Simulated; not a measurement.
# CdTe (F-43m): from strained cells to moduli

```yaml
crystal:
  lattice:
    - [0.00000, 3.27788, 3.27788]
    - [3.27788, 0.00000, 3.27788]
    - [3.27788, 3.27788, 0.00000]
  atoms:
    - { symbol: Cd, position: [0.00000, 0.00000, 0.00000] }
    - { symbol: Te, position: [0.75000, 0.75000, 0.75000] }
```

Conventional cell: a = 6.556 Å, b = 6.556 Å, c = 6.556 Å, α = 90.00°, β = 90.00°, γ = 90.00°. Cd (atom 1) is surrounded by 4 Te at 2.84 Å. Around Te (atom 2) lie 4 Cd at 2.84 Å.

Unless marked otherwise, the numbers come from r²SCAN, all-electron LAPW, scalar-relativistic. k mesh 6×6×6, strains of ±0.008, fixed occupations, basis error target 0.5 meV/atom. The cell was relaxed by PAW under this functional, which moved its volume by +7 % from the database entry's.

The cell is cubic and carries a residual pressure of 0.05 GPa at this level. Each strain component that symmetry leaves independent is applied at ±0.008, the ions relax wherever a strain frees them, and the stress (tension positive, GPa) is read. Shears are engineering strains, γ = 2ε.

```csv
strain,size,σxx,σyy,σzz,σyz,σxz,σxy
xx,-0.008,-0.4640,-0.3322,-0.3322,0.0000,0.0000,0.0000
xx,+0.008,0.3656,0.2262,0.2262,0.0000,0.0000,0.0000
yz,-0.008,-0.0447,-0.0455,-0.0455,-0.1590,0.0000,0.0000
yz,+0.008,-0.0447,-0.0455,-0.0455,0.1590,0.0000,0.0000
```

A central difference gives one constant, for example C11 ≈ (0.3656 − (-0.4640))/(0.016) = 51.8 GPa; the program then imposes the crystal's symmetry on the whole matrix.

(1) What are the independent elastic constants?

(2) Do they meet the Born conditions?

(3) What moduli does a random aggregate of grains have?

(4) With the density of 5.658 g/cm³, how fast does sound travel, and what Debye temperature follows?

(5) How far do the constants move if PAW replaces LAPW in the same cell?

(6) How far do the constants move if all-electron PAW (datasets made for the crystal) replaces LAPW in the same cell?

Answers

(1) C11 = 51.8, C12 = 34.9, C44 = 19.9 GPa.

(2) C11 − C12 = 17.0, C11 + 2C12 = 121.6 and C44 = 19.9 GPa must all be positive, so the crystal is elastically stable; that says nothing yet of its phonons.

(3) B = (C11 + 2C12)/3 = 40.5 GPa. G_V = (C11 − C12 + 3C44)/5 = 15.3 and G_R = 5(C11 − C12)C44/(4C44 + 3(C11 − C12)) = 12.9, so G_H = 14.1 GPa. Then E = 9BG/(3B + G) = 38.0 GPa, ν = (3B − 2G)/(6B + 2G) = 0.344 and B/G = 2.87, on the ductile side of Pugh's 1.75 (a rule of thumb, made for metals; it doesn't predict ductility here).

(4) 

```tsv
direction	slow (m/s)	middle (m/s)	fast (m/s)
[100]	1875	1875	3027
[110]	1224	1875	3344
[111]	1473	1473	3443
```

The mean of v⁻³ over directions and branches gives v_m = 1756 m/s and θ_D = (ħ/k_B) v_m (6π²n)^(1/3) = 159 K, n being atoms per volume. Young's modulus spans 24 to 51 GPa over directions, and the universal anisotropy index is 0.93.

(5) 

```tsv
constant	LAPW (GPa)	PAW (GPa)	difference
C11	51.8	51.8	0.0
C12	34.9	34.9	0.0
C44	19.9	19.9	0.0
```

(6) 

| constant | LAPW (GPa) | all-electron PAW (datasets made for the crystal) (GPa) | difference |
| --- | --- | --- | --- |
| C11 | 51.8 | 51.8 | 0.0 |
| C12 | 34.9 | 34.9 | 0.0 |
| C44 | 19.9 | 19.8 | -0.1 |

Keep in mind: constants at zero field, no piezoelectric stiffening; the frozen-core PAW files of the compared runs were fitted under PBE, their cores solved anew for this functional.

Run times: 3 timed runs behind this (r2SCAN elastic-constant; inputs of 2 atoms) needed 2.1 to 5.5 min of wall time each, on one thread of Intel Xeon Platinum 8488C (Sapphire Rapids). Launch command: `dft run input.yaml --threads 1 --pin off --max-ram 2560MiB --backend cpu --events-out ev --progress --plain --runs-dir out`. The hosts were shared, and the program was a development build.
